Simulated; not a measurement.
The following input was run with an electronic-structure code.

```yaml
crystal:
  lattice:
    - [2.9773509313, 0.0, 0.0]
    - [-1.4886754657, 2.5784615425, 0.0]
    - [0.0, 0.0, 5.688]
  atoms:
    - { symbol: Ag, position: [0.6666666667, 0.3333333333, 0.3049] }
    - { symbol: Ag, position: [0.3333333333, 0.6666666667, 0.6951] }
    - { symbol: F, position: [0.0, 0.0, 0.0] }
basis:
  ecutwfc: 420
kpoints:
  mp_grid: { grid: [9, 9, 4] }
hamiltonian:
  xc: pbe
  dispersion: d3bj
scf:
  occupations: { method: gaussian, width: 0.1 }
output:
  forces: true
  stress: true
  eigenvalues: true
```

It can be run as
```bash
dft run input.yaml --threads 1 --pin off --backend cpu --events-out ev --progress --plain --runs-dir out  # memory cap (--max-ram) not shown
```

These are results of DFT PBE+D3(BJ), scalar-relativistic, plane waves, PAW, not measurements.

Abridged output (iterations and final results):

```
SCF iter   1: F=—  HF=-15989.822769 eV  |F-HF|=—  |Δ(HF+E_count)|=         —  Δρ=2.50e-3  dr2=7.77e-4  ethr=1.77e-3  ⟨swp⟩=4.9  Hψ=4154  notcnv=0
SCF iter   2: F=—  HF=-15989.824222 eV  |F-HF|=—  |Δ(HF+E_count)|=   1.45e-3  Δρ=5.19e-4  dr2=1.12e-4  ethr=1.73e-6  ⟨swp⟩=2.5  Hψ=2337  notcnv=0
SCF iter   3: F=—  HF=-15989.824218 eV  |F-HF|=—  |Δ(HF+E_count)|=   4.06e-6  Δρ=3.71e-4  dr2=7.70e-5  ethr=2.49e-7  ⟨swp⟩=2.0  Hψ=2030  notcnv=0
SCF iter   4: F=—  HF=-15989.824180 eV  |F-HF|=—  |Δ(HF+E_count)|=   3.79e-5  Δρ=1.03e-4  dr2=6.58e-6  ethr=1.71e-7  ⟨swp⟩=2.1  Hψ=1633  notcnv=0
SCF iter   5: F=—  HF=-15989.824178 eV  |F-HF|=—  |Δ(HF+E_count)|=   1.67e-6  Δρ=3.60e-5  dr2=4.64e-7  ethr=1.46e-8  ⟨swp⟩=2.0  Hψ=1646  notcnv=0
SCF iter   6: F=-15989.824178 eV  HF=-15989.824178 eV  |F-HF|=1.36e-9  |Δ(HF+E_count)|=   1.09e-7  Δρ=6.20e-6  dr2=1.17e-8  ethr=2.22e-10  ⟨swp⟩=5.7  Hψ=4417  notcnv=0
SCF 1 converged in 6 iterations: F = -15989.824178 eV  dr2 = 1.17e-8
SCF converged after 6 iterations
Free energy (F): -15989.824178 eV
Harris-Foulkes:  -15989.824178 eV  (|F-HF|=1.36e-9)
Internal energy: -15989.820505 eV  (E = F + TS)
E sigma→0 (E₀):  -15989.822342 eV
Entropy (-TS):   -0.003673 eV (-1.224 meV/atom)
Fermi energy:    14.137217 eV
--- Per-component energies (eV) ---
  E_band       = -540.296991
  E_kinetic    = 1262.120664
  E_local      = -5171.067120  (includes V_loc(G=0)·N_el)
  E_nonlocal   = 237.167234
  E_hartree    = 2297.407740
  E_xc         = -448.285149
  E_vxc        = -570.375056  (∫ρ·V_xc dr)
  E_paw        = -8007.099997  (= ΣΔE_a)
  E_vpaw       = -892.961406  (= ΣTr[D̂ρ^β])
  E_aug_tail   = 0.002595  (compensation charges beyond the density's cutoff)
  E_ewald      = -6158.956425
  E_disp       = -1.110047  (pairwise vdW)
  E_smearing   = -0.003673  (= −TS)
--- Forces (eV/Å), atoms counted from 1 ---
  atom   1  Ag     0.00000000     0.00000000     0.23756507
  atom   2  Ag     0.00000000     0.00000000    -0.23756507
  atom   3  F      0.00000000     0.00000000     0.00000000
--- Stress (GPa, compression-positive) ---
        1.479759       0.000000       0.000000
        0.000000       1.479759       0.000000
        0.000000       0.000000       3.607834
  P = ⅓ Tr σ = 2.1891 GPa (21.891 kbar)
--- Band table (eV; the first three rows and the last of 43) ---
  k-point 0: bands = ["-77.1837", "-77.1705", "-40.6960", "-40.6654", "-40.6654", "-40.6443", "-40.6443", "-40.5866", "-9.1922", "7.3876", "8.2805", "9.4812", "9.4812", "9.5897", "9.9986", "9.9986", "10.1812", "10.3963", "10.3963", "10.8205", "10.8205", "12.0295", "12.0295", "17.5214", "17.6890", "29.6997", "30.1274"]
  k-point 1: bands = ["-77.1837", "-77.1705", "-40.6949", "-40.6654", "-40.6654", "-40.6444", "-40.6444", "-40.5878", "-9.1907", "7.0155", "8.5695", "9.3699", "9.3699", "9.9394", "9.9576", "9.9576", "10.2632", "10.6601", "10.6601", "10.8898", "10.8898", "11.8368", "11.8368", "15.2988", "20.2820", "27.0573", "30.0896"]
  k-point 2: bands = ["-77.1837", "-77.1705", "-40.6937", "-40.6653", "-40.6653", "-40.6444", "-40.6444", "-40.5890", "-9.1892", "6.7817", "8.6710", "9.2840", "9.2840", "9.9335", "9.9335", "10.1885", "10.6203", "10.7865", "10.7865", "11.2879", "11.2879", "11.4101", "11.4101", "14.1634", "22.2585", "24.9574", "30.2070"]
  k-point 42: bands = ["-77.1688", "-77.1688", "-40.7357", "-40.7289", "-40.7289", "-40.6991", "-40.6180", "-40.6180", "-8.8476", "7.8723", "8.1079", "8.1079", "9.2494", "9.7168", "9.7168", "10.6198", "10.9621", "10.9621", "11.2623", "11.4196", "11.4196", "11.8173", "18.2931", "18.2931", "19.7315", "22.1180", "22.1180"]
```

The run converged.

The k mesh is coarse. Spin polarisation was left out, and a magnetic state may lie lower.

Cost: a run of the PBE+D3(BJ) single point behind this (3 atoms in its input) took 2.3 s of wall time on one thread (processor not recorded). The program was a development build.
